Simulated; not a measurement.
# HfS2 (P-3m1): further runs

The runs below take HfS2 through band structure, with revPBE, BLYP.

Everything below comes from runs of the program. Logs are shortened: lines on timing, memory, paths and dates and some standing lists are left out, and cuts for length are marked.

**The experiment to reproduce.**

“Stress-Tuned Optical Transitions in Layered 1T-MX2 (M= Hf, Zr, Sn; X= S, Se) Crystals”, 2022, arxiv:2210.12074 quotes, for a bulk crystal of HfS2: band gap 1.96 eV (indirect).

“Stress-Tuned Optical Transitions in Layered 1T-MX2 (M=Hf, Zr, Sn; X=S, Se) Crystals”, 2022, pmc:9565717 quotes, for a bulk crystal of HfS2: band gap 1.96 eV (indirect).

The results are compared with them further down.

## Step 1: The crystal as given

Symmetry: P-3m1, No. 164, trigonal system. Conventional cell: a = 3.640 Å, b = 3.640 Å, c = 6.056 Å, α = 90.00°, β = 90.00°, γ = 120.00°. Hf (site symmetry -3m) has 6 S at 2.54 Å as nearest neighbours. Around S (site symmetry 3m) lie 3 Hf at 2.54 Å.

The cell is a database's computed one.

## Step 2: Band structure, revPBE

File input.yaml:

```yaml
crystal:
  lattice:
    - [3.63966418, 0.0, 0.0]
    - [-1.81983209, 3.1520416411, 0.0]
    - [0.0, 0.0, 6.05556247]
  atoms:
    - { symbol: Hf, position: [0.0, 0.0, 0.0] }
    - { symbol: S, position: [0.3333333333, 0.6666666667, 0.23604795] }
    - { symbol: S, position: [0.6666666667, 0.3333333333, 0.76395205] }
hamiltonian:
  xc: revpbe
  pseudopotentials: { kind: paw }
kpoints:
  mp_grid: { grid: [8, 8, 5] }
  band_path:
    path:
      - [[0.0, 0.0, 0.0], [0.5, 0.0, 0.0], [0.3333333333, 0.3333333333, 0.0], [0.0, 0.0, 0.0], [0.0, 0.0, 0.5], [0.5, 0.0, 0.5], [0.3333333333, 0.3333333333, 0.5], [0.0, 0.0, 0.5]]
      - [[0.5, 0.0, 0.5], [0.5, 0.0, 0.0]]
      - [[0.3333333333, 0.3333333333, 0.0], [0.3333333333, 0.3333333333, 0.5]]
    npoints: 14
scf:
  occupations: { method: fermi_dirac, width: 0.05 }
  n_extra_bands: 7
output:
  forces: true
  stress: true
  eigenvalues: true
  fatbands: true
  write_density: true
  write_potential: true
  elf: true
  volumetric_format: npy
```

Potentials or basis: built-in PAW.

Started as:

```
$ dft run input.yaml --threads 2 --pin off --max-ram 5632MiB --backend cpu --events-out ev --progress --plain --runs-dir out
```

What it wrote:

```text
Warning: RAYON_NUM_THREADS=2 ignored (pool sized by the plan → 2); use --threads N
scf.n_extra_bands = 7 over 19 filled bands (N_el = 38.0): the run solves 26 bands
Engine: dft, x86_64-unknown-linux-gnu
Pseudopotentials: kind: paw
Pseudopotential: Hf, paw, valence charge 26, recommended cutoff 420 eV (normal), Hf.paw
Pseudopotential: S, paw, valence charge 6, recommended cutoff 420 eV (normal), S.paw
Functional definition: revPBE
  parameter kappa = 1.245
  parameter beta = 0.06672455060314922
  exchange = pbe_x(kappa = kappa, mu = beta*pi^2/3)
  correlation = pbe_c(beta = beta)
Crystal: 3 atoms, lattice volume = 69.472 Å³
Basis set: ecut = 420 eV, 1317 PW (Γ), exchange–correlation on 50×50×90 points (8 copies of the dense FFT grid, shifted against one another)
Bands: 26, of which v1, the nominal top of the filled ones, is band 19 counted from 1 (18 counted from 0)
Symmetry: 12 space group operations
Space group: P-3m1 (ITA 164), of the structure as read, at distance tolerance 4.1e-5 Å
k-points: 40 of 320
Non-local potential: Hf, projectors of the file, l = 0: 3, l = 1: 2, l = 2: 2, l = 3: 3
Non-local potential: S, projectors of the file, l = 0: 2, l = 1: 2, l = 2: 2
PAW form: soft (Blöchl's): semilocal exchange-correlation on the pseudo side does not see the compensation charge
PAW frozen core: Hf, regenerated for the run's functional, and the local potential with it (the file was generated under x = pbe(κ = 0.804, μ = 0.2195149727645171), c = pbe(β = 0.06672455060314922))
PAW frozen core: S, regenerated for the run's functional, and the local potential with it (the file was generated under x = pbe(κ = 0.804, μ = 0.2195149727645171), c = pbe(β = 0.06672455060314922))
PAW one-centre angular grid: Hf, 590 points (default); XC on 64 Gauss nodes
PAW one-centre angular grid: S, 110 points (default); XC on 64 Gauss nodes
Initial density: superposition of atomic densities (neutral atoms: chi_scale 0, normalization atom), corrected by the library's trained network
Initial wavefunctions: pseudopotential atomic-orbital guess
Functional: x = revpbe(κ = 1.245, μ = 0.2195149727645171), c = pbe(β = 0.06672455060314922)
SCF iter   1: F=—  HF=-17544.001351 eV  |F-HF|=—  |Δ(HF+E_count)|=         —  Δρ=2.19e-3  dr2=2.15e-3  ethr=1.77e-3  ⟨swp⟩=6.0  Hψ=4620  notcnv=0  defer=1
preconditioner: auto → Resta (q_TF=auto, 2.467 Å⁻¹)  ε∞=4.4  [insulator: Δε(μ)=1.261 eV  Ē_g=13.286 eV  σ=0.050 eV  W_gap=1.00  n_scr=22 (ndim 8)  ℏωp=24.4 eV  f_vac=0.109  D(μ)=0.00/eV (n_scr^D=0)  ε∞_Penn≈4.4]
SCF iter   2: F=—  HF=-17544.001081 eV  |F-HF|=—  |Δ(HF+E_count)|=   2.70e-4  Δρ=1.28e-3  dr2=7.75e-4  ethr=5.67e-6  ⟨swp⟩=2.2  Hψ=2052  notcnv=0  defer=18
SCF iter   3: F=—  HF=-17544.001746 eV  |F-HF|=—  |Δ(HF+E_count)|=   6.65e-4  Δρ=3.85e-4  dr2=1.46e-4  ethr=2.04e-6  ⟨swp⟩=2.1  Hψ=1306  notcnv=0  defer=18
SCF iter   4: F=—  HF=-17544.001755 eV  |F-HF|=—  |Δ(HF+E_count)|=   9.18e-6  Δρ=1.53e-4  dr2=2.19e-5  ethr=3.83e-7  ⟨swp⟩=2.0  Hψ=1585  notcnv=0  defer=18
SCF iter   5: F=—  HF=-17544.001746 eV  |F-HF|=—  |Δ(HF+E_count)|=   9.43e-6  Δρ=5.07e-5  dr2=3.56e-6  ethr=5.77e-8  ⟨swp⟩=2.0  Hψ=1556  notcnv=0  defer=18
SCF iter   6: F=—  HF=-17544.001747 eV  |F-HF|=—  |Δ(HF+E_count)|=   1.50e-6  Δρ=2.98e-5  dr2=2.38e-6  ethr=9.36e-9  ⟨swp⟩=2.0  Hψ=1724  notcnv=0  defer=18
SCF iter   7: F=-17544.001748 eV  HF=-17544.001748 eV  |F-HF|=7.79e-8  |Δ(HF+E_count)|=   2.93e-7  Δρ=6.71e-6  dr2=6.41e-8  ethr=2.63e-10  ⟨swp⟩=11.4  Hψ=7761  notcnv=0
SCF 1 converged in 7 iterations: F = -17544.001748 eV  dr2 = 6.41e-8
NSCF: frozen V_eff on 129 k-points
SCF converged after 7 iterations
Free energy (F): -17544.001748 eV
Harris-Foulkes:  -17544.001748 eV  (|F-HF|=7.79e-8)
Internal energy: -17544.001747 eV  (E = F + TS)
E sigma→0 (E₀):  -17544.001747 eV
Entropy (-TS):   -0.000000 eV (-0.000 meV/atom)
Fermi energy:    9.112325 eV
--- Per-component energies (eV) ---
  E_band       = -227.431868
  E_kinetic    = 634.702683
  E_local      = -8466.856843  (includes V_loc(G=0)·N_el)
  E_nonlocal   = -1188.652145
  E_hartree    = 3908.844843
  E_xc         = -494.932078
  E_vxc        = -440.823383  (∫ρ·V_xc dr)
  E_paw        = -8140.616579  (= ΣΔE_a)
  E_vpaw       = 1416.525273  (= ΣTr[D̂ρ^β])
  E_aug_tail   = 0.000002  (compensation charges beyond the density's cutoff)
  E_ewald      = -3796.304433
  E_core_change = -0.187197  (= ΣΔE_core)
  E_smearing   = -0.000000  (= −TS)
  E_closure    = 0.000000  (closes the sum)
  Σ components = -17544.001748   (vs F -17544.001748, Δ=0.00e0)
--- Forces (eV/Å), atoms counted from 1 ---
  atom   1  Hf     0.00000000     0.00000000     0.00000000
  atom   2  S      0.00000000    -0.00000000     0.29133555
  atom   3  S     -0.00000000     0.00000000    -0.29133555
  max |Σ_I F_I| component: 2.63e-30 eV/Å
--- Stress (GPa, compression-positive) ---
        3.331109       0.000000       0.000000
        0.000000       3.331109       0.000000
        0.000000       0.000000       4.117455
  P = ⅓ Tr σ = 3.5932 GPa (35.932 kbar)
--- Band table (eV; the first three rows and the last of 40) ---
  k-point 0: bands = ["-53.4818", "-22.1625", "-22.0457", "-22.0457", "-4.5062", "-3.5911", "-3.4243", "-3.4050", "-3.4050", "-3.3978", "-3.3978", "-3.3826", "-2.6711", "3.9760", "5.7318", "5.7318", "8.4300", "8.4503", "8.4503", "10.5566", "10.5566", "11.2514", "14.0850", "14.0850", "14.1772", "14.4425"]
  k-point 1: bands = ["-53.4818", "-22.1625", "-22.0457", "-22.0457", "-4.4583", "-3.6047", "-3.4243", "-3.4050", "-3.4050", "-3.3978", "-3.3978", "-3.3826", "-2.7463", "4.2191", "5.7405", "5.7405", "7.9326", "8.4198", "8.4198", "10.5467", "10.5467", "11.3787", "14.1859", "14.1859", "14.4750", "14.7253"]
  k-point 2: bands = ["-53.4818", "-22.1626", "-22.0457", "-22.0457", "-4.3683", "-3.6368", "-3.4243", "-3.4050", "-3.4050", "-3.3978", "-3.3978", "-3.3827", "-2.8679", "4.7308", "5.7548", "5.7548", "7.1107", "8.3712", "8.3712", "10.5304", "10.5304", "11.4906", "14.3604", "14.3604", "14.7050", "15.6986"]
  k-point 39: bands = ["-53.4749", "-22.1999", "-22.1484", "-22.1213", "-3.5167", "-3.4826", "-3.4136", "-3.4081", "-3.4072", "-3.4033", "-3.3881", "-2.9823", "-2.7769", "4.3701", "4.9669", "5.4258", "6.3363", "6.6440", "6.9759", "11.0474", "12.0442", "12.2716", "14.2497", "15.1987", "16.3732", "16.8035"]
```

It took 8.1 s on 2 threads of Intel Xeon at 2.70GHz, shared host; peak memory 0.44 GiB.

What came out:

| Item | Value |
| --- | --- |
| Free energy | -17544.0017 eV |
| Pressure | 3.6 GPa |
| Largest force | 0.291 eV/Å |
| Band gap on the k mesh | 1.26 eV, indirect (least direct gap 1.97 eV) |
| Band gap along the path | 1.23 eV, indirect (least direct gap 2.03 eV) |

Forces in eV/Å, atoms in the order of the input:
```
Hf   0.000  0.000  0.000
S    0.000  0.000  0.291
S    0.000  0.000 -0.291
```

Stress tensor (GPa, compression positive):
```
3.33 0.00 0.00
0.00 3.33 0.00
0.00 0.00 4.12
```

Levels at the corners of the path, in eV from the valence-band top:
```csv
point,band 16,band 17,band 18,band 19,band 20,band 21,band 22,band 23
Γ,-2.76,-0.06,-0.04,-0.04,2.07,2.07,2.76,5.60
M,-2.44,-2.37,-1.72,-1.23,1.37,4.12,4.13,6.46
K,-3.44,-2.02,-2.02,-1.62,2.68,3.79,3.79,5.79
Γ,-2.76,-0.06,-0.04,-0.04,2.07,2.07,2.76,5.60
A,-2.73,-1.54,-0.13,-0.13,2.04,2.04,3.01,5.90
L,-2.55,-2.27,-1.06,-0.91,1.23,4.10,4.17,5.96
H,-3.58,-2.01,-1.76,-1.76,2.84,3.51,3.51,6.26
A,-2.73,-1.54,-0.13,-0.13,2.04,2.04,3.01,5.90
L,-2.55,-2.27,-1.06,-0.91,1.23,4.10,4.17,5.96
M,-2.44,-2.37,-1.72,-1.23,1.37,4.12,4.13,6.46
K,-3.44,-2.02,-2.02,-1.62,2.68,3.79,3.79,5.79
H,-3.58,-2.01,-1.76,-1.76,2.84,3.51,3.51,6.26
```

Caveat: spin-orbit coupling is left out, which moves the levels of the heavy elements; this functional lacks dispersion, which binds the layers, so the pressure and a relaxed spacing across them are unreliable; the PAW data sets come from PBE, with cores solved anew for the run's functional, which leaves a small shift of forces and pressure.

## Step 3: Band structure, BLYP

input.yaml, as its differences from that of step 2:

```diff
@@ -10,3 +10,3 @@
 hamiltonian:
-  xc: revpbe
+  xc: blyp
   pseudopotentials: { kind: paw }
@@ -27,3 +27,3 @@
   eigenvalues: true
-  fatbands: true
+  fatbands: false
   write_density: true
```

Potentials or basis: built-in PAW.

Started as:

```
$ dft run input.yaml --threads 2 --pin off --max-ram 5632MiB --backend cpu --events-out ev --progress --plain --runs-dir out
```

Wall time 6.1 s (2 threads of Intel Xeon at 2.70GHz, shared host); peak memory 0.44 GiB.

The run converged. Its results:

```
Free energy             : -17563.1370 eV
Pressure                : 5.6 GPa
Largest force           : 0.432 eV/Å
Band gap on the k mesh  : 1.23 eV, indirect (least direct gap 1.93 eV)
Band gap along the path : 1.21 eV, indirect (least direct gap 1.98 eV)
```

Forces in eV/Å, atoms in the order of the input:
```
Hf   0.000  0.000  0.000
S    0.000  0.000  0.432
S    0.000  0.000 -0.432
```

Stress tensor (GPa, compression positive):
```
5.91 0.00 0.00
0.00 5.91 0.00
0.00 0.00 4.92
```

Levels at the corners of the path, in eV from the valence-band top:
| point | band 16 | band 17 | band 18 | band 19 | band 20 | band 21 | band 22 | band 23 |
| --- | --- | --- | --- | --- | --- | --- | --- | --- |
| Γ | -2.75 | -0.06 | -0.04 | -0.04 | 2.00 | 2.00 | 2.67 | 5.53 |
| M | -2.45 | -2.36 | -1.71 | -1.21 | 1.35 | 3.96 | 4.00 | 6.34 |
| K | -3.38 | -2.00 | -2.00 | -1.59 | 2.61 | 3.69 | 3.69 | 5.67 |
| Γ | -2.75 | -0.06 | -0.04 | -0.04 | 2.00 | 2.00 | 2.67 | 5.53 |
| A | -2.73 | -1.59 | -0.13 | -0.13 | 1.97 | 1.97 | 2.94 | 5.84 |
| L | -2.55 | -2.26 | -1.03 | -0.87 | 1.21 | 3.95 | 4.04 | 5.96 |
| H | -3.51 | -1.98 | -1.75 | -1.75 | 2.76 | 3.42 | 3.42 | 6.18 |
| A | -2.73 | -1.59 | -0.13 | -0.13 | 1.97 | 1.97 | 2.94 | 5.84 |
| L | -2.55 | -2.26 | -1.03 | -0.87 | 1.21 | 3.95 | 4.04 | 5.96 |
| M | -2.45 | -2.36 | -1.71 | -1.21 | 1.35 | 3.96 | 4.00 | 6.34 |
| K | -3.38 | -2.00 | -2.00 | -1.59 | 2.61 | 3.69 | 3.69 | 5.67 |
| H | -3.51 | -1.98 | -1.75 | -1.75 | 2.76 | 3.42 | 3.42 | 6.18 |

Caveat: spin-orbit coupling is left out, which moves the levels of the heavy elements; this functional lacks dispersion, which binds the layers, so the pressure and a relaxed spacing across them are unreliable; the PAW data sets come from PBE, with cores solved anew for the run's functional, which leaves a small shift of forces and pressure.

## Step 4: How close it comes

Step 2. A measured gap of HfS2 is 1.96 eV (indirect; quoted in “Stress-Tuned Optical Transitions in Layered 1T-MX2 (M= Hf, Zr, Sn; X= S, Se) Crystals”, 2022, arxiv:2210.12074); the calculated 1.23 eV misses it by -0.73 eV. Spin-orbit coupling on Hf is left out. The value is that of revPBE, without temperature or zero-point motion. Semilocal functionals fall short of measured gaps as a rule. The cell is a database's relaxed one, not the measured one, which moves gaps too.

Step 3. Against the measured gap of HfS2, 1.96 eV (indirect; quoted in “Stress-Tuned Optical Transitions in Layered 1T-MX2 (M=Hf, Zr, Sn; X=S, Se) Crystals”, 2022, pmc:9565717), the calculated 1.21 eV is off by -0.75 eV. Spin-orbit coupling on Hf is left out. The value is that of BLYP, without temperature or zero-point motion. Semilocal functionals fall short of measured gaps as a rule. The cell is a database's relaxed one, not the measured one, which moves gaps too.
